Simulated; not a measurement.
# P2W (P1) in the unnamed code: convergence with smearing width

Aim: find how far smearing width must go before the results for P2W settle, at LDA. This setting moves, with any that are tied to it; all else stays.

Everything below comes from runs of the unnamed code. Logs are shortened: lines on timing, memory, paths and dates and some standing lists are left out, and cuts for length are marked.

**1. The cell of the first run**

The typed cell holds 6 atoms: a = 4.536 Å, b = 4.536 Å, c = 7.466 Å, α = 117.36°, β = 117.36°, γ = 40.88°.

The cell isn't the ideal one: atoms moved at random, drawn with an rms of 0.05 Å.

**2. With smearing width 0.3 eV**

Contents of input.yaml:

```yaml
crystal:
  lattice:
    - [4.25, -1.584, 0.0]
    - [4.25, 1.584, 0.0]
    - [-3.6613405039, 0.0, 6.5065921737]
  atoms:
    - { symbol: W, position: [0.156078, 0.154105, 0.710368] }
    - { symbol: W, position: [0.832973, 0.845231, 0.292038] }
    - { symbol: P, position: [0.418875, 0.376329, 0.607368] }
    - { symbol: P, position: [0.601251, 0.59774, 0.402428] }
    - { symbol: P, position: [0.873427, 0.855964, 0.971974] }
    - { symbol: P, position: [0.140078, 0.144892, 0.022176] }
hamiltonian:
  xc: lda
  pseudopotentials: { kind: paw, source: jth, xc_functional: pbe }
kpoints:
  mp_grid: { grid: [7, 7, 3] }
scf:
  occupations: { method: cold, width: 0.3 }
output:
  forces: true
  stress: true
  eigenvalues: true
```

Potentials or basis: JTH PAW.

The run is started by

```bash
> dft run input.yaml --threads 2 --pin off --max-ram 5632MiB --backend cpu --events-out ev --progress --plain --runs-dir out
```

What it wrote:

```text
Warning: the checks of this W dataset prove no rule for summing its radial tables, as where they were carried onto another mesh than they were made on, and Gregory's rule is taken, under which a leading mesh point left out moves its sums only by what lay on the interval it spanned. That does not make them correct, and they differ from Quantum ESPRESSO's on this file; a re-export a fraction of a mesh step off can move them. hamiltonian.pseudopotentials.radial_quadrature: simpson_from_first_knot sums it by `pw.x`'s rule; on a PAW file no value gives `pw.x`'s numbers. What more to know: hamiltonian.pseudopotentials.radial_quadrature, in the input reference
Warning: the checks of this P dataset prove no rule for summing its radial tables, as where they were carried onto another mesh than they were made on, and Gregory's rule is taken, under which a leading mesh point left out moves its sums only by what lay on the interval it spanned. That does not make them correct, and they differ from Quantum ESPRESSO's on this file; a re-export a fraction of a mesh step off can move them. hamiltonian.pseudopotentials.radial_quadrature: simpson_from_first_knot sums it by `pw.x`'s rule; on a PAW file no value gives `pw.x`'s numbers. What more to know: hamiltonian.pseudopotentials.radial_quadrature, in the input reference
Warning: RAYON_NUM_THREADS=2 ignored (pool sized by the plan → 2); use --threads N
Engine: dft, aarch64-unknown-linux-gnu
Pseudopotentials: kind: paw
Pseudopotential: W, paw, valence charge 14, recommended cutoff 1290 eV (normal), W.paw
Pseudopotential: P, paw, valence charge 5, recommended cutoff 840 eV (normal), P.paw
Functional definition: SPW92
  exchange = slater_x
  correlation = pw_c
Crystal: 6 atoms, lattice volume = 87.605 Å³
Basis set: ecut = 1290 eV, 9233 PW (Γ)
Bands: 30, of which v1, the nominal top of the filled ones, is band 24 counted from 1 (23 counted from 0)
Symmetry: 1 space group operations
Space group: P1 (ITA 1), of the structure as read, at distance tolerance 4.4e-5 Å
k-points: 74 of 147 (time reversal used)
Non-local potential: W, projectors of the file, l = 0: 2, l = 1: 2, l = 2: 2
Non-local potential: P, projectors of the file, l = 0: 2, l = 1: 2
PAW form: soft (Blöchl's): semilocal exchange-correlation on the pseudo side does not see the compensation charge
PAW frozen core: P, regenerated for the run's functional, and the local potential with it (the file was generated under x = pbe(κ = 0.804, μ = 0.2195149727645171), c = pbe(β = 0.06672455060314922))
PAW one-centre angular grid: W, 590 points (default); XC on 64 Gauss nodes
PAW one-centre angular grid: P, 110 points (default); XC on 64 Gauss nodes
Initial density: superposition of atomic densities (chi_scale 0.1, normalization cell, long waves kept (reshape's long-wave potential 0.01 eV rms))
Initial wavefunctions: pseudopotential atomic-orbital guess
Functional: x = slater, c = lda
SCF iter   1: F=—  HF=-23088.976398 eV  |F-HF|=—  |Δ(HF+E_count)|=         —  Δρ=4.88e-2  dr2=1.72e0  ethr=3.10e-3  ⟨swp⟩=8.7  Hψ=14694  notcnv=0
preconditioner: auto → Kerker (q_TF=auto, 2.468 Å⁻¹)  [metal: Δε(μ)=0.026 eV  Ē_g=8.104 eV  σ=0.300 eV  W_gap=0.06  n_scr=20 (ndim 8)  ℏωp=22.4 eV  f_vac=0.000  D(μ)=1.95/eV (n_scr^D=10)]
SCF iter   2: F=—  HF=-23088.587738 eV  |F-HF|=—  |Δ(HF+E_count)|=   3.89e-1  S|Δr|=    0.00e0  Δρ=2.73e-2  dr2=5.74e-1  ethr=3.10e-3  ⟨swp⟩=1.9  Hψ=3061  notcnv=0  defer=16
SCF iter   3: F=—  HF=-23088.402252 eV  |F-HF|=—  |Δ(HF+E_count)|=   1.85e-1  S|Δr|=    0.00e0  Δρ=7.28e-3  dr2=5.77e-2  ethr=1.20e-3  ⟨swp⟩=2.5  Hψ=3448  notcnv=0  defer=16
SCF iter   4: F=—  HF=-23088.385552 eV  |F-HF|=—  |Δ(HF+E_count)|=   1.67e-2  S|Δr|=    0.00e0  Δρ=1.83e-3  dr2=4.84e-3  ethr=1.20e-4  ⟨swp⟩=2.3  Hψ=3296  notcnv=0  defer=16
SCF iter   5: F=—  HF=-23088.384790 eV  |F-HF|=—  |Δ(HF+E_count)|=   7.62e-4  S|Δr|=    0.00e0  Δρ=4.50e-4  dr2=3.42e-4  ethr=1.01e-5  ⟨swp⟩=2.1  Hψ=3214  notcnv=0  defer=16
SCF iter   6: F=—  HF=-23088.384776 eV  |F-HF|=—  |Δ(HF+E_count)|=   1.41e-5  S|Δr|=    0.00e0  Δρ=1.29e-4  dr2=2.77e-5  ethr=7.13e-7  ⟨swp⟩=2.2  Hψ=3409  notcnv=0  defer=16
SCF iter   7: F=—  HF=-23088.384752 eV  |F-HF|=—  |Δ(HF+E_count)|=   2.41e-5  S|Δr|=    0.00e0  Δρ=5.71e-5  dr2=5.44e-6  ethr=5.77e-8  ⟨swp⟩=2.1  Hψ=3246  notcnv=0  defer=39
SCF iter   8: F=—  HF=-23088.384752 eV  |F-HF|=—  |Δ(HF+E_count)|=   6.86e-7  S|Δr|=    0.00e0  Δρ=1.35e-5  dr2=2.75e-7  ethr=1.13e-8  ⟨swp⟩=2.0  Hψ=3163  notcnv=0  defer=39
SCF iter   9: F=-23088.384752 eV  HF=-23088.384752 eV  |F-HF|=2.28e-8  |Δ(HF+E_count)|=   2.37e-8  S|Δr|=    0.00e0  Δρ=4.23e-6  dr2=2.88e-8  ethr=2.08e-10  ⟨swp⟩=12.6  Hψ=12987  notcnv=0
SCF 1 converged in 9 iterations: F = -23088.384752 eV  dr2 = 2.88e-8
SCF converged after 9 iterations
Stability not checked: this state was not tested for a lower state beside it, because cold or Methfessel-Paxton smearing, or corrected tetrahedra, fill the levels in a way that the test cannot read (fill_not_monotonic; see scf.lower_state_search)
Free energy (F): -23088.384752 eV
Harris-Foulkes:  -23088.384752 eV  (|F-HF|=2.28e-8)
Internal energy: -23088.388614 eV  (E = F + TS)
E sigma→0 (E₀):  -23088.386039 eV
Entropy (-TS):   0.003862 eV (0.644 meV/atom)
Fermi energy:    15.152852 eV
Step filling:    the computed levels leave a gap of 0.0292 eV = 0.1 smearing widths at the electron count; against every level under it full and every level over it empty, smearing changes F+E_penalty+E_count by +5.302 meV and its σ→0 estimate by +4.014 meV
--- Per-component energies (eV) ---
  E_band       = -220.487391
  E_kinetic    = 665.367903
  E_local      = -2191.555895  (includes V_loc(G=0)·N_el)
  E_nonlocal   = 737.170735
  E_hartree    = 935.558474
  E_xc         = -665.466253
  E_vxc        = -505.697878  (∫ρ·V_xc dr)
  E_paw        = -18954.498854  (= ΣΔE_a)
  E_vpaw       = -796.896452  (= ΣTr[D̂ρ^β])
  E_aug_tail   = -0.000095  (compensation charges beyond the density's cutoff)
  E_ewald      = -3615.436588
  E_core_change = 0.471959  (= ΣΔE_core)
  E_smearing   = 0.003862  (= −TS)
  E_closure    = -0.000000  (closes the sum)
  Σ components = -23088.384752   (vs F -23088.384752, Δ=0.00e0)
--- Forces (eV/Å), atoms counted from 1 ---
  atom   1  W      0.51511402    -0.42889243    -0.82762138
  atom   2  W      0.29184730    -0.43195765     0.40598117
  atom   3  P      0.16077221     0.51174479    -0.41344022
  atom   4  P     -0.14558944     0.13425127    -0.14201288
  atom   5  P     -0.30159512     0.25376646     0.38085800
  atom   6  P     -0.52054923    -0.03891066     0.59622823
  max |Σ_I F_I| component: 7.07e-6 eV/Å
--- Stress (GPa, compression-positive) ---
       -5.344082       0.278196      -0.223999
        0.278196      -4.868995      -0.274170
       -0.223999      -0.274170      -3.981981
  P = ⅓ Tr σ = -4.7317 GPa (-47.317 kbar)
--- Band table (eV; the first three rows and the last of 74) ---
  k-point 0: bands = ["-59.0899", "-59.0780", "-23.5229", "-23.3245", "-23.3013", "-23.2844", "-23.2716", "-23.2563", "-0.2557", "2.0991", "4.2877", "6.5941", "7.3966", "8.4992", "8.7726", "11.3912", "11.5330", "11.5750", "11.9545", "12.1763", "12.7571", "13.0258", "13.4235", "14.8202", "15.5677", "16.2517", "16.8397", "18.1052", "18.8199", "19.0145"]
  k-point 1: bands = ["-59.0897", "-59.0781", "-23.5128", "-23.3286", "-23.3056", "-23.2853", "-23.2715", "-23.2578", "0.1094", "1.2732", "4.8086", "6.5345", "7.7395", "8.7447", "9.1202", "10.2698", "11.2076", "11.6352", "11.7848", "12.2401", "12.5464", "13.1992", "13.5116", "14.6638", "16.1363", "16.3749", "17.2239", "17.9858", "18.1365", "18.9473"]
  k-point 2: bands = ["-59.0881", "-59.0763", "-23.5149", "-23.3630", "-23.3267", "-23.3068", "-23.2697", "-23.2529", "0.0985", "2.2324", "4.5422", "6.1863", "8.0563", "8.1223", "9.5179", "10.6300", "11.0409", "11.3481", "11.6165", "11.9999", "12.1263", "12.8724", "13.3245", "14.9822", "15.5154", "16.2595", "17.0235", "18.2406", "18.5200", "18.6300"]
  k-point 73: bands = ["-59.0810", "-59.0696", "-23.5510", "-23.5068", "-23.4803", "-23.2969", "-23.2524", "-23.2356", "2.6617", "3.4593", "4.2995", "4.6685", "7.6464", "7.8595", "8.9628", "9.9868", "10.3075", "10.6791", "11.4104", "11.8420", "12.3412", "12.5898", "13.1683", "14.4114", "15.7724", "16.4829", "17.0776", "17.3896", "18.0554", "18.3815"]
```

Run time: 34 s. Hardware: 2 threads of Arm Neoverse V2, shared host; peak memory 1 GiB.

Results:

```
Free energy            : -23088.3848 eV
Pressure               : -4.7 GPa
Largest force          : 1.065 eV/Å
Band gap on the k mesh : none (metal or under the smearing width)
```

**3. With smearing width 0.2 eV**

input.yaml, as its differences from that of step 2:

```diff
@@ -18,3 +18,3 @@
 scf:
-  occupations: { method: cold, width: 0.3 }
+  occupations: { method: cold, width: 0.2 }
 output:
```

Potentials or basis: JTH PAW.

The run is started by

```bash
> dft run input.yaml --threads 2 --pin off --max-ram 5632MiB --backend cpu --events-out ev --progress --plain --runs-dir out
```

It took 34 s on 2 threads of Arm Neoverse V2, shared host; peak memory 1 GiB.

Results:

- Free energy: -23088.3866 eV
- Pressure: -4.8 GPa
- Largest force: 1.062 eV/Å
- Band gap on the k mesh: none (metal or under the smearing width)

**4. With smearing width 0.15 eV**

input.yaml, as its differences from that of step 3:

```diff
@@ -18,3 +18,3 @@
 scf:
-  occupations: { method: cold, width: 0.2 }
+  occupations: { method: cold, width: 0.15 }
 output:
```

The run is started by

```bash
> dft run input.yaml --threads 2 --pin off --max-ram 5632MiB --backend cpu --events-out ev --progress --plain --runs-dir out
```

It took 34 s on 2 threads of Arm Neoverse V2, shared host; peak memory 1 GiB.

What came out:

| Property | Result |
| --- | --- |
| Free energy | -23088.3881 eV |
| Pressure | -4.8 GPa |
| Largest force | 1.065 eV/Å |
| Band gap on the k mesh | none (metal or under the smearing width) |

**5. With smearing width 0.1 eV**

input.yaml, as its differences from that of step 4:

```diff
@@ -18,3 +18,3 @@
 scf:
-  occupations: { method: cold, width: 0.15 }
+  occupations: { method: cold, width: 0.1 }
 output:
```

The run is started by

```bash
> dft run input.yaml --threads 2 --pin off --max-ram 5632MiB --backend cpu --events-out ev --progress --plain --runs-dir out
```

It took 34 s on 2 threads of Arm Neoverse V2, shared host; peak memory 1 GiB.

Results:

```
Free energy            : -23088.3895 eV
Pressure               : -4.8 GPa
Largest force          : 1.068 eV/Å
Band gap on the k mesh : none (metal or under the smearing width)
```

**6. With smearing width 0.05 eV**

input.yaml, as its differences from that of step 5:

```diff
@@ -18,3 +18,3 @@
 scf:
-  occupations: { method: cold, width: 0.1 }
+  occupations: { method: cold, width: 0.05 }
 output:
```

Potentials or basis: JTH PAW.

The run is started by

```bash
> dft run input.yaml --threads 2 --pin off --max-ram 5632MiB --backend cpu --events-out ev --progress --plain --runs-dir out
```

Run time: 33 s. Hardware: 2 threads of Arm Neoverse V2, shared host; peak memory 1 GiB.

It converged, with:

| Property | Result |
| --- | --- |
| Free energy | -23088.3898 eV |
| Pressure | -4.7 GPa |
| Largest force | 1.051 eV/Å |
| Band gap on the k mesh | none (metal or under the smearing width) |

**7. With smearing width 0.025 eV**

input.yaml, as its differences from that of step 6:

```diff
@@ -18,3 +18,3 @@
 scf:
-  occupations: { method: cold, width: 0.05 }
+  occupations: { method: cold, width: 0.025 }
 output:
```

The run is started by

```bash
> dft run input.yaml --threads 2 --pin off --max-ram 5632MiB --backend cpu --events-out ev --progress --plain --runs-dir out
```

Wall time 31 s (2 threads of Arm Neoverse V2, shared host); peak memory 1 GiB.

It converged, with:

```
Free energy            : -23088.3899 eV
Pressure               : -4.7 GPa
Largest force          : 1.034 eV/Å
Band gap on the k mesh : none (metal or under the smearing width)
```

**8. With smearing width 0.01 eV**

input.yaml, as its differences from that of step 7:

```diff
@@ -18,3 +18,3 @@
 scf:
-  occupations: { method: cold, width: 0.025 }
+  occupations: { method: cold, width: 0.01 }
 output:
```

The run is started by

```bash
> dft run input.yaml --threads 2 --pin off --max-ram 5632MiB --backend cpu --events-out ev --progress --plain --runs-dir out
```

It took 31 s on 2 threads of Arm Neoverse V2, shared host; peak memory 1 GiB.

The run converged. Its results:

| Quantity | Value |
| --- | --- |
| Free energy | -23088.3899 eV |
| Pressure | -4.7 GPa |
| Largest force | 1.025 eV/Å |
| Band gap on the k mesh | none (metal or under the smearing width) |

**9. With smearing width 0.005 eV**

input.yaml, as its differences from that of step 8:

```diff
@@ -18,3 +18,3 @@
 scf:
-  occupations: { method: cold, width: 0.01 }
+  occupations: { method: cold, width: 0.005 }
 output:
```

Potentials or basis: JTH PAW.

The run is started by

```bash
> dft run input.yaml --threads 2 --pin off --max-ram 5632MiB --backend cpu --events-out ev --progress --plain --runs-dir out
```

It took 47 s on 2 threads of Arm Neoverse V2, shared host; peak memory 1 GiB.

It converged, with:

| Property | Result |
| --- | --- |
| Free energy | -23088.3899 eV |
| Pressure | -4.7 GPa |
| Largest force | 1.025 eV/Å |
| Band gap on the k mesh | none (metal or under the smearing width) |

**10. The series at a glance**

```
smearing width  energy less the tightest run, at zero smearing (meV/atom)  largest force (eV/Å)  SCF cycles  CPU time (s)  peak memory (GiB)
        0.3 eV                                                       0.65                 1.065           9            68                  1
        0.2 eV                                                       0.27                 1.062           9            68                  1
       0.15 eV                                                       0.03                 1.065           9            68                  1
        0.1 eV                                                      -0.02                 1.068           9            68                  1
       0.05 eV                                                       0.01                 1.051           8            65                  1
      0.025 eV                                                       0.00                 1.034           7            61                  1
       0.01 eV                                                       0.00                 1.025           7            62                  1
      0.005 eV                                                       0.00                 1.025           9            94                  1
```

Against the tightest run, the energy stays within 1 meV/atom from 0.3 eV on; the largest force stays within 0.005 eV/Å from 0.01 eV on. Narrower smearing needs a denser k mesh, so at a fixed mesh the narrowest width isn't the most accurate. The tightest run that finished is the yardstick and may itself not be fully converged.
